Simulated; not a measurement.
Runs of the program on CaSb2. It takes space group P2_1/m (No. 11, monoclinic). The conventional cell has a = 4.697 Å, b = 4.271 Å, c = 9.001 Å, α = 90.00°, β = 103.03°, γ = 90.00°. Around Sb (site symmetry m) lie 2 Sb at 2.96 Å and 4 Ca at 3.28 Å. Sb (site symmetry m) has 2 Sb at 2.91 Å and 2 Ca at 3.30 to 3.35 Å as nearest neighbours. Ca (site symmetry m) has 10 Sb at 3.28 to 3.73 Å as nearest neighbours. The cell is a database's computed one.

| task | level | cell | smearing | pressure (GPa) | relaxed volume (Å³/atom) | largest force (eV/Å) |
| --- | --- | --- | --- | --- | --- | --- |
| relaxation of cell and atoms | revPBE+D3(BJ) | relaxed | fermi-dirac 0.05 eV | 0.0 | 26.31 | - |
| relaxation of cell and atoms | BLYP+D4 | relaxed | fermi-dirac 0.05 eV | 0.0 | 28.46 | - |
| single point | PBE | as given | gaussian 0.015 eV | 0.2 | - | (a) |
| relaxation of cell and atoms | BLYP+D3(BJ) | relaxed | fermi-dirac 0.05 eV | 0.0 | 26.90 | 0.01 |
| relaxation of cell and atoms | revPBE+D4 | relaxed | fermi-dirac 0.05 eV | 0.0 | (b) | 0.01 |

Alike in all rows: potentials or basis built-in PAW; no spin polarisation; k mesh 6 × 6 × 3; cutoff (eV) 420.

Q: Estimate the missing entries.

A: (a) 0.38; (b) 28.33.

Caveats: the plane-wave basis is chosen anew once the cell has moved, so the energies of steps on either side of that aren't comparable (some runs); the PAW data sets come from PBE, with cores solved anew for the run's functional, which leaves a small shift of forces and pressure (some runs).

Wall time of the runs with 6 atoms in the input: PBE single point, 23 s; revPBE+D3(BJ) cell relaxation, 2.7 min; BLYP+D3(BJ) cell relaxation, 3.1 min; BLYP+D4 cell relaxation, 9.6 min; revPBE+D4 cell relaxation, 13 min. They ran on 2 threads of AMD EPYC 7571. Each time covers all that its run computed. The hosts were shared, and the program was a development build.
